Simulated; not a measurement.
Runs of the program on YbNi2. It takes space group Fd-3m (No. 227, cubic). The conventional cell has a = 7.099 Å, b = 7.099 Å, c = 7.099 Å, α = 90.00°, β = 90.00°, γ = 90.00°. Around Yb (site symmetry -43m) lie 12 Ni at 2.94 Å and 4 Yb at 3.07 Å. Ni (site symmetry -3m) has 6 Ni at 2.51 Å as nearest neighbours.

```csv
task,level,spin,cell,k mesh,cutoff (eV),points for each segment of the path,gap on the mesh (eV),pressure (GPa),moment (μB),relaxed volume (Å³/atom)
relaxation of cell and atoms,PBEsol+D4,"collinear, ferromagnetic start",relaxed,7 × 7 × 7,420,-,none,0.0,0.00,14.03
relaxation of cell and atoms,RPBE,"collinear, ferromagnetic start",relaxed,7 × 7 × 7,420,-,-,0.0,(c),(a)
band structure,r2SCAN,"collinear, ferromagnetic start",as given,7 × 7 × 7,500,14,none,-2.3,(b),-
relaxation of cell and atoms,BLYP+D4,"collinear, ferromagnetic start",relaxed,7 × 7 × 7,420,-,none,0.0,0.00,14.91
band structure,LDA,"collinear, ferromagnetic start",as given,7 × 7 × 7,420,14,none,-9.8,0.00,-
band structure,PBEsol,"non-collinear, ferromagnetic start, SOC",as given,5 × 5 × 5,420,14,none,-5.2,0.15,-
```

Alike in all rows: potentials or basis built-in PAW; smearing fermi-dirac 0.05 eV.

Estimate the missing entries.

(a) 15.78; (b) 1.26; (c) 0.58.

Caveats: without U or exact exchange the f levels are misplaced, which can close gaps and shift moments and volumes; the PAW data sets come from PBE, with cores solved anew for the run's functional, which leaves a small shift of forces and pressure; spin-orbit coupling is left out, which moves the levels of the heavy elements (some runs); the starting moments weren't kept (some runs); the plane-wave basis is chosen anew once the cell has moved, so the energies of steps on either side of that aren't comparable (some runs); pairwise dispersion overbinds metals, which lowers pressure and volume (some runs); the magnetic or orbital state may not be the lowest (some runs).

A k mesh can miss the band edges, and rows without SOC leave out spin-orbit coupling on Yb.

A gap of «none» marks a metal or a gap under the smearing width.

Runs at the PBE level aren't shown here.

Wall time of the runs with 6 atoms in the input: BLYP+D4 cell relaxation, 85 s; LDA band structure, 2.2 min; PBEsol+D4 cell relaxation, 2.7 min; RPBE cell relaxation, 3.2 min; r2SCAN band structure, 4.8 min; PBEsol band structure with spin-orbit coupling, 18 min. They ran on 2 threads of Intel Xeon at 2.5 GHz (Skylake/Cascade Lake). Launch command: `dft run input.yaml --threads 2 --pin off --max-ram 5632MiB --backend cpu --events-out ev --progress --plain --runs-dir out`. The times give a sense of scale, and aren't a controlled comparison. The hosts were shared, so the times are rough. The program was a development build.
